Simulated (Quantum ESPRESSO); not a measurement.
AgI (Iodargyrite):

```
I Ag
1.0
     4.59000    0.00000    0.00000
    -2.29500    3.97506    0.00000
     0.00000    0.00000    7.52000
I Ag
2 2
Direct
  0.33333 0.66667 0.50000
  0.66667 0.33333 0.00000
  0.33333 0.66667 0.13000
  0.66667 0.33333 0.63000
```

Base run:

| Quantity | Value |
| --- | --- |
| Program | Quantum ESPRESSO 7.5 |
| Functional | PBEsol |
| Potentials or basis | SSSP 1.3 efficiency PBE |
| Cutoff | 816 eV |
| Density cutoff | 5987 eV |
| k mesh | 7 × 7 × 4 |
| Occupations | fermi-dirac, width 0.05 eV |
| Spin | no spin polarisation |
| Hubbard terms | Ag d U = 4 eV |

Its results: band gap on the k mesh 1.57 eV, direct; pressure 0.0 GPa; largest force 0.090 eV/Å.

Q: After a change of settings the same cell gave: band gap on the k mesh 1.63 eV, direct; pressure 0.1 GPa; largest force 0.091 eV/Å. Which change was it?
A. hubbard terms from Ag d U = 4 eV to none
B. hubbard terms from Ag d U = 4 eV to Ag d U = 5 eV
C. hubbard terms from Ag d U = 4 eV to Ag d U = 1 eV

A: B.

Caveats: the potentials were made for another functional, which shifts forces and pressure; spin-orbit coupling is left out, which moves the levels of the heavy elements.

Wall time of the runs with 4 atoms in the input: PBEsol single point, 3 min; PBEsol+U single point (7 runs), 3.1 to 3.6 min each. They ran on 2 MPI ranks of Intel Xeon at 2.5 GHz (Skylake/Cascade Lake). Each time covers all that its run computed. The hosts were shared with other jobs, which can slow a run.
